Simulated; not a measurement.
## Collinear states of MnIr

All numbers below come from DFT PBE, scalar-relativistic, plane waves, PAW.

```
Mn Ir
1.0
     2.72590    0.00000    0.00000
     0.00000    2.72590    0.00000
     0.00000    0.00000    3.64300
Mn Ir
1 1
Direct
  0.50000 0.50000 0.50000
  0.00000 0.00000 0.00000
```

* plane-wave cutoff: 420 eV
* Γ-centred k-mesh: 16×16×12
* occupation rule: Gaussian smearing, 0.1 eV
* list of starting moments (μB, in atom order): 4 0
* check for lower electronic states after the SCF: off

Each order was relaxed in cell and atoms. Site moments are spin moments in atom-centred spheres that scale with the neighbour distance. The states are those that the runs reached from these starts; a lower one can exist. No antiferromagnetic start is among these.

Order the starts by the energy of the state that they reach, lowest first.
A. no spin
B. ferromagnetic

B (0.00 meV/atom), A (19.2 meV/atom).

```json
{"start": "no spin", "ends": "non-magnetic", "energy above lowest (meV/atom)": "19.2", "site moments (μB)": "none over 0.05", "gap on mesh (eV)": "metal", "volume (Å³/atom)": "12.70"}
{"start": "ferromagnetic", "ends": "ferromagnetic", "energy above lowest (meV/atom)": "0.00", "site moments (μB)": "Mn +2.85", "gap on mesh (eV)": "metal", "volume (Å³/atom)": "13.64"}
```

Cost: 2 runs of about 5.3 core-minutes in all, on Arm Neoverse V1 (shared hosts).